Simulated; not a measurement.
CuPt: the effect of functional

CuPt:

```
Pt Cu
1.0
     1.33449    0.77047    4.15781
    -1.33449    0.77047    4.15781
     0.00000   -1.54093    4.15781
Pt Cu
1 1
Direct
  0.50000 0.50000 0.50000
  0.00000 0.00000 0.00000
```

The cell comes from a database or a generator and needn't be the stable form of this composition.

The cell isn't the ideal one: volume scaled by 0.94.

Alike in all runs:

- Program: an electronic-structure code
- Task: single point
- Potentials or basis: all-electron LAPW, scalar-relativistic
- Cutoff: 302 eV (chosen from the basis error)
- Basis error allowed: 0.001 eV/atom
- k mesh: 11 × 11 × 11
- Occupations: fermi-dirac, width 0.05 eV
- Spin: no spin polarisation

| functional | pressure (GPa) |
| --- | --- |
| LDA | 4.9 |
| PBEsol | ? |
| r2SCAN | 15.2 |

**Question.** What does the run with functional PBEsol give?

**Answer.** Pressure 11.3 GPa.

Wall time of the runs with 2 atoms in the input: LDA single point, 51 s; PBEsol single point, 52 s; r2SCAN single point, 82 s. They ran on one thread of Intel Xeon at 2.7 GHz. This isn't a like-for-like benchmark. The hosts were shared, and the program was a development build.
